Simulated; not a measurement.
Input and command of a calculation (plane waves; scalar-relativistic PAW potentials unless the input names others):

```yaml
crystal:
  lattice:
    - [5.9675115632, 0.0, 0.0]
    - [0.0, 6.6788180943, 0.0]
    - [0.0, 0.0, 3.1757370331]
  atoms:
    - { symbol: Sb, position: [0.1810441079, 0.3575974427, 0.0] }
    - { symbol: Sb, position: [0.8189558921, 0.6424025573, 0.0] }
    - { symbol: Sb, position: [0.6810441079, 0.1424025573, 0.5] }
    - { symbol: Sb, position: [0.3189558921, 0.8575974427, 0.5] }
    - { symbol: Ru, position: [0.0, 0.0, 0.0] }
    - { symbol: Ru, position: [0.5, 0.5, 0.5] }
basis:
  ecutwfc: 420
kpoints:
  mp_grid: { grid: [6, 6, 12] }
hamiltonian:
  xc: pbe
  dispersion: d3bj
scf:
  occupations: { method: gaussian, width: 0.1 }
output:
  forces: true
  eigenvalues: true
  stress: true
accuracy: high
```

```bash
dft run input.yaml --threads 2 --pin off --max-ram 5120MiB --backend cpu --events-out ev --progress --plain --runs-dir out
```

Abridged log:
```
Pseudopotentials: kind: paw
Pseudopotential: Sb, paw, valence charge 15, recommended cutoff 420 eV (normal)
Pseudopotential: Ru, paw, valence charge 16, recommended cutoff 420 eV (normal)
Functional definition: PBE
Crystal: 6 atoms, lattice volume = 126.572 Å³
Basis set: ecut = 420 eV, 2471 PW (Γ), exchange–correlation on 90×108×50 points (8 copies of the dense FFT grid, shifted against one another)
Bands: 56, of which v1, the nominal top of the filled ones, is band 46 counted from 1 (45 counted from 0)
Symmetry: 8 space group operations
Space group: Pnnm (ITA 58), of the structure as read, at distance tolerance 5.0e-5 Å
k-points: 112 of 432
Initial density: superposition of atomic densities (neutral atoms: chi_scale 0, normalization atom), corrected by the library's trained network
Initial wavefunctions: pseudopotential atomic-orbital guess
Functional: x = pbe(κ = 0.804, μ = 0.21951497), c = pbe(β = 0.06672455)
SCF iter   1: F=—  HF=-37700.069276 eV  |F-HF|=—  |Δ(HF+E_count)|=         —  Δρ=3.14e-3  dr2=9.06e-3  ethr=1.77e-3  ⟨swp⟩=7.1  Hψ=24330  notcnv=0  defer=10
SCF iter   2: F=—  HF=-37700.069349 eV  |F-HF|=—  |Δ(HF+E_count)|=   7.29e-5  Δρ=1.63e-3  dr2=2.80e-3  ethr=9.85e-6  ⟨swp⟩=2.0  Hψ=10065  notcnv=0  defer=13
SCF iter   3: F=—  HF=-37700.069337 eV  |F-HF|=—  |Δ(HF+E_count)|=   1.21e-5  Δρ=2.73e-4  dr2=1.12e-4  ethr=3.04e-6  ⟨swp⟩=2.3  Hψ=8874  notcnv=0  defer=13
SCF iter   4: F=—  HF=-37700.069330 eV  |F-HF|=—  |Δ(HF+E_count)|=   6.90e-6  Δρ=8.40e-5  dr2=1.09e-5  ethr=1.22e-7  ⟨swp⟩=2.2  Hψ=10601  notcnv=0  defer=13
SCF iter   5: F=—  HF=-37700.069331 eV  |F-HF|=—  |Δ(HF+E_count)|=   5.84e-7  Δρ=2.69e-5  dr2=9.45e-7  ethr=1.18e-8  ⟨swp⟩=2.0  Hψ=8275  notcnv=0  defer=13
SCF iter   6: F=-37700.069331 eV  HF=-37700.069331 eV  |F-HF|=7.71e-10  |Δ(HF+E_count)|=   1.52e-7  Δρ=7.04e-6  dr2=7.29e-8  ethr=1.09e-10  ⟨swp⟩=9.7  Hψ=29435  notcnv=0
SCF iter   7: F=—  HF=-37700.069331 eV  |F-HF|=—  |Δ(HF+E_count)|=   1.23e-8  Δρ=1.87e-6  dr2=5.59e-9  ethr=7.92e-11  ⟨swp⟩=2.0  Hψ=8066  notcnv=0
SCF iter   8: F=—  HF=-37700.069331 eV  |F-HF|=—  |Δ(HF+E_count)|=  2.62e-10  Δρ=4.95e-7  dr2=2.84e-10  ethr=6.07e-12  ⟨swp⟩=2.0  Hψ=7995  notcnv=0
SCF iter   9: F=-37700.069331 eV  HF=-37700.069331 eV  |F-HF|=1.46e-11  |Δ(HF+E_count)|=  7.28e-12  Δρ=1.43e-7  dr2=2.49e-11  ethr=1.00e-12  ⟨swp⟩=4.2  Hψ=19121  notcnv=0
SCF 1 converged in 9 iterations: F = -37700.069331 eV  dr2 = 2.49e-11
SCF converged after 9 iterations
Free energy (F): -37700.069331 eV
Harris-Foulkes:  -37700.069331 eV  (|F-HF|=1.46e-11)
Internal energy: -37700.068225 eV  (E = F + TS)
E sigma→0 (E₀):  -37700.068778 eV
Entropy (-TS):   -0.001106 eV (-0.184 meV/atom)
Fermi energy:    14.619767 eV
  E_disp       = -3.453566  (pairwise vdW)
--- Forces (eV/Å), atoms counted from 1 ---
  atom   1  Sb     0.00117223     0.00212660     0.00000000
  atom   2  Sb    -0.00117223    -0.00212660     0.00000000
  atom   3  Sb     0.00117223    -0.00212660     0.00000000
  atom   4  Sb    -0.00117223     0.00212660     0.00000000
  atom   5  Ru     0.00000000     0.00000000     0.00000000
  atom   6  Ru     0.00000000     0.00000000     0.00000000
--- Stress (GPa, compression-positive) ---
        0.007359       0.000000       0.000000
        0.000000       0.011437       0.000000
        0.000000       0.000000       0.010595
  P = ⅓ Tr σ = 0.0098 GPa (0.098 kbar)
```

Apart from outputs, empty bands and the relaxation, which only the reference makes, the input differs from a reference run on usual settings in accuracy: not typed → "high". The reference, at the same geometry, ended its own course with pressure 0.01 GPa, largest force 0.002 eV/Å, gap on the mesh 0.04 eV. This run converged in 9 SCF iterations with an energy at zero smearing within 0.01 meV/atom of the reference's, pressure 0.01 GPa, largest force 0.002 eV/Å, gap on the mesh 0.04 eV.

The run took 27 s on 2 threads of Arm Neoverse V1 (shared host), peak memory 0.79 GiB.